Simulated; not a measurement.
# VSb2: do energies and stresses tell the same story?

Theory: DFT PBEsol, scalar-relativistic, plane waves, PAW.

Cutoff 420 eV; k points 8×8×8 on the computed 6-atom cell (Γ-centred); Gaussian smearing, width 0.10 eV; no spin polarisation.

Relaxed cell: I4/mcm, a = 6.515 Å, b = 6.515 Å, c = 5.510 Å, α = 90.00°, β = 90.00°, γ = 90.00°, 6 atoms in the primitive cell.

Energies at zero smearing and pressures from the stress tensor, at volumes with shape and atoms relaxed:
```
V (Å³/atom) E − E(first) (meV/atom) P (GPa)
     18.322                     0.00     8.16
     18.907                   -21.36     3.73
     19.492                   -27.88     0.00
     20.077                   -21.87    -3.14
     20.661                    -5.33    -5.79
```

Task: Check P = −dE/dV between neighbouring volumes, and get the bulk modulus from the pressures alone.

Result: With 1 eV/Å³ = 160.2 GPa:
| middle V (Å³/atom) | −ΔE/ΔV (GPa) | mean P (GPa) |
| --- | --- | --- |
| 18.615 | 5.852 | 5.946 |
| 19.200 | 1.786 | 1.870 |
| 19.784 | -1.645 | -1.567 |
| 20.369 | -4.533 | -4.462 |

The two differ by 0.09 GPa at most. The mean of two end pressures misses the average over a step by about ΔV² P″/12, up to 0.06 GPa here; with that taken off 0.03 GPa remains. The stress is the derivative of the free energy, not of the energy at zero smearing, and with free energies 0.00 GPa remains. Around V = 19.492 Å³/atom, the two neighbours give B = −V ΔP/ΔV = 19.492 × 6.87 / 1.170 = 114.6 GPa, against B0 = 114.1 GPa from the Birch–Murnaghan fit of the energies.

Spin-orbit coupling is left out, which matters for the bands of heavy elements.

A ferromagnetic start lost its moments in a first run, so spin was left out; other magnetic orders weren't tried.

Wall time of the runs with 6 atoms in the input, where recorded: PBEsol fixed-volume relaxation (4 runs), 96 s to 1.8 min each on one thread of Arm Neoverse V1; PBEsol single point, 2.3 min on one thread of Arm Neoverse V1; PBEsol cell relaxation, 6.1 min on one thread of Arm Neoverse V2. Launch command: `dft run input.yaml --threads 1 --pin off --max-ram 2560MiB --backend cpu --events-out ev --progress --plain --runs-dir out`. The times give a sense of scale, and aren't a controlled comparison. The hosts were shared with other jobs. The program was a development build.
